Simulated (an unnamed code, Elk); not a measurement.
**Na K-edge absorption of NaH**

```
Na H
1.0
     0.00000    2.44000    2.44000
     2.44000    0.00000    2.44000
     2.44000    2.44000    0.00000
Na H
1 1
Direct
  0.00000 0.00000 0.00000
  0.50000 0.50000 0.50000
```

Atoms are numbered in the order listed.

The cell is COD entry 9008680, as deposited and not checked against the literature; nothing was relaxed.

Level of theory: Elk 11.2.3 with local patches, DFT, PBE, all-electron APW+lo, Dirac cores, scalar-relativistic bands.

Settings: a Γ-centred 8×8×8 k mesh, Fermi–Dirac smearing of 0.272 eV, R·Kmax = 8 on the mean sphere radius, lmax = 10, no spin polarisation; Elk's stock basis has no local orbital for empty d or f shells, so empty levels can lie too high; the unnamed code's LAPW agrees with Elk's plain run of this crystal within 0.15 eV in the gap (where the two part, Elk's levels and gaps are left out).

The Na 1s shell is put among the bands by a local orbital, and Im ε is summed over dipole transitions between independent particles: no core hole and no many-body shifts, Lorentzian width 0.27 eV, then smoothed by a Gaussian of σ = 0.45 eV. The mean is that of the xx, yy and zz components. Energies count from the threshold (the core level to the lowest empty state), 1031 eV on the Kohn–Sham scale; measured edges lie higher. Heights depend on the basis. Peak positions grow less certain, by 1 to 2 eV, past some 12 eV over an onset, and fine ripples come from the finite k mesh.

(1) Where do the distinct peaks (prominence of 5 units or more within the range shown) of the orientation-averaged spectrum lie (height, with the largest as 100)?

(2) Tabulate the spectrum, scaled to 100 at the maximum of the mean.

Answers

(1) 1.7 eV (50), 4.0 eV (47), 7.5 eV (72), 10.6 eV (100), 16.3 eV (98).

(2) 
```json
{"E − threshold (eV)": "-1.4", "mean": "2"}
{"E − threshold (eV)": "-0.7", "mean": "4"}
{"E − threshold (eV)": "-0.1", "mean": "8"}
{"E − threshold (eV)": "0.6", "mean": "22"}
{"E − threshold (eV)": "1.2", "mean": "45"}
{"E − threshold (eV)": "1.8", "mean": "49"}
{"E − threshold (eV)": "2.5", "mean": "43"}
{"E − threshold (eV)": "3.1", "mean": "42"}
{"E − threshold (eV)": "3.7", "mean": "45"}
{"E − threshold (eV)": "4.4", "mean": "46"}
{"E − threshold (eV)": "5.0", "mean": "42"}
{"E − threshold (eV)": "5.6", "mean": "50"}
{"E − threshold (eV)": "6.3", "mean": "48"}
{"E − threshold (eV)": "6.9", "mean": "61"}
{"E − threshold (eV)": "7.5", "mean": "72"}
{"E − threshold (eV)": "8.2", "mean": "67"}
{"E − threshold (eV)": "8.8", "mean": "65"}
{"E − threshold (eV)": "9.4", "mean": "72"}
{"E − threshold (eV)": "10.1", "mean": "93"}
{"E − threshold (eV)": "10.7", "mean": "99"}
{"E − threshold (eV)": "11.3", "mean": "74"}
{"E − threshold (eV)": "12.0", "mean": "59"}
{"E − threshold (eV)": "12.6", "mean": "75"}
{"E − threshold (eV)": "13.2", "mean": "83"}
{"E − threshold (eV)": "13.9", "mean": "81"}
{"E − threshold (eV)": "14.5", "mean": "79"}
{"E − threshold (eV)": "15.2", "mean": "80"}
{"E − threshold (eV)": "15.8", "mean": "92"}
{"E − threshold (eV)": "16.4", "mean": "98"}
{"E − threshold (eV)": "17.1", "mean": "86"}
{"E − threshold (eV)": "17.7", "mean": "73"}
```

Wall-clock times with 2 atoms in the input: unnamed code, 4.1 s on one thread of Arm Neoverse V1. The times give a sense of scale. Some hosts were shared, so the times are rough. The unnamed code was a development build.
